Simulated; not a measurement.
This input for TiAu was spoiled on purpose:

```yaml
crystal:
  lattice:
    - [3.75274443, 0.0, 0.0]
    - [0.0, 2.29963254, 0.0]
    - [0.0, 0.0, 3.94768094]
  atoms:
    - { symbol: Au, position: [0.25, 0.5, 0.3155384835] }
    - { symbol: Au, position: [0.75, 0.5, 0.6844615165] }
    - { symbol: Ti, position: [0.25, 0.0, 0.807932516] }
    - { symbol: Ti, position: [0.75, 0.0, 0.192067484] }
basis:
  ecutwfc: 500
  ecutrho_ratio: 4
kpoints:
  mp_grid: { grid: [8, 12, 8] }
hamiltonian:
  xc: r2scan
scf:
  occupations: { method: gaussian, width: 0.05 }
  max_iter: 50
output:
  forces: true
  stress: true
```

Launched as:
```sh
dft run input.yaml --threads 4 --pin off --max-ram 7168MiB --backend cpu --events-out ev --progress --plain --runs-dir out
```

What the program printed:

SCF trace (energy estimate counted from the last row):
```
iteration  ΔE (eV)  density residual (eV)
        1    0.528                1.31e-1
        2    0.010                2.87e-2
        3  9.8e-04                3.11e-3
        4  6.9e-05                2.22e-4
        5  1.4e-05                1.60e-5
        6    0.000                1.03e-6
        7    0.000                8.63e-8
```

```
SCF 1 converged in 7 iterations: F = -31310.855983 eV  dr2 = 8.63e-8
SCF converged after 7 iterations
Free energy (F): -31310.855983 eV
E sigma→0 (E₀):  -31310.854293 eV
Entropy (-TS):   -0.003380 eV (-0.845 meV/atom)
Fermi energy:    38.587621 eV
--- Forces (eV/Å), atoms counted from 1 ---
  atom   1  Au     0.00000000     0.00000000    -2.29445041
  atom   2  Au     0.00000000     0.00000000     2.29445041
  atom   3  Ti     0.00000000     0.00000000     5.57323163
  atom   4  Ti     0.00000000     0.00000000    -5.57323163
--- Stress (GPa, compression-positive) ---
      479.277313       0.000000       0.000000
        0.000000     471.786473       0.000000
        0.000000       0.000000     473.395461
  P = ⅓ Tr σ = 474.8197 GPa (4748.197 kbar)
```

**Question.** What is wrong with it?

**Answer.** A lattice far too small. Against the sound input: crystal.lattice: [[3.75274443, 0.0, 0.0], [0.0, 2.29963254, 0.0], [0.0, 0.0, 3.94768094]] (the cap on iterations is only a precaution).

The run converged all the same; its pressure of 475 GPa shows the fault against the sound run's. Its energy lies 6621 meV/atom from the sound one. Run time: 6.3 s on 4 threads of Arm Neoverse V2 (shared host), peak memory 0.55 GiB. The run before the change (r²SCAN, 500 eV, 8×12×8 mesh) gave:

| run | P (GPa) | gap on the mesh (eV) | cell moment (μB) | largest force component (eV/Å) |
| --- | --- | --- | --- | --- |
| sound | -0.1 | metal | – | 0.001 |
| spoiled | 474.8 | metal | – | 5.573 |

The chain of runs began from a structure of the Materials Project database, expanded in volume; all values here are this work's own. Such entries can be computed or ordered models and not known phases.
